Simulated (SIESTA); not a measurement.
# Ta2CuN4 in SIESTA: the effect of functional

Ta2CuN4, a slab with vacuum:

```
CELL_PARAMETERS angstrom
3.13600 0.00000 0.00000
-1.56800 2.71586 0.00000
0.00000 0.00000 22.47509
ATOMIC_POSITIONS crystal
N 0.00000 0.00000 0.33370
Ta 0.33333 0.66667 0.37069
N 0.66667 0.33333 0.40767
Cu 0.66667 0.33333 0.50000
N 0.66667 0.33333 0.59233
Ta 0.00000 0.00000 0.62931
N 0.33333 0.66667 0.66630
```

Alike in all runs:

```yaml
Program: SIESTA 5.4.2
Task: single point
Basis: DZP (energy shift 0.003 Ry; two zetas on semicore shells)
Grid_cutoff: 800 Ry
Energy_shift: 0.003 Ry
k_mesh: 7 × 7 × 1
Occupations: fermi-dirac, width 0.05 eV
Spin: no spin polarisation
```

```csv
functional,potentials or basis,largest force (eV/Å)
LDA,PseudoDojo 0.4 standard (LDA files),7.21
PBEsol,PseudoDojo 0.4 standard (PBEsol files),7.37
AM05,PseudoDojo 0.4 standard (PBEsol files),7.32
WC,PseudoDojo 0.4 standard (PBEsol files),7.41
PW91,PseudoDojo 0.4 standard (PBE files),7.56
revPBE,PseudoDojo 0.4 standard (PBE files),7.55
RPBE,PseudoDojo 0.4 standard (PBE files),7.55
BLYP,PseudoDojo 0.4 standard (PBE files),?
```

**Question.** What does the run with functional BLYP give?

**Answer.** Largest force 7.84 eV/Å.

Caveats: the run has no spin polarisation; the potentials were made for another functional, which shifts forces and pressure (some runs).

Runs at the PBE level aren't shown here.

Cost: 8 timed runs behind this (inputs of 7 atoms) took 2.1 to 2.7 min of wall time each (median 2.5 min), on one thread of Arm Neoverse V1. Among them: BLYP single point, 2.1 min; LDA single point, 2.2 min; PBEsol single point, 2.4 min; AM05 single point, 2.5 min; PW91 single point, 2.6 min; RPBE single point, 2.7 min. The times give a sense of scale, and aren't a controlled comparison. The hosts were shared, so the times are rough.
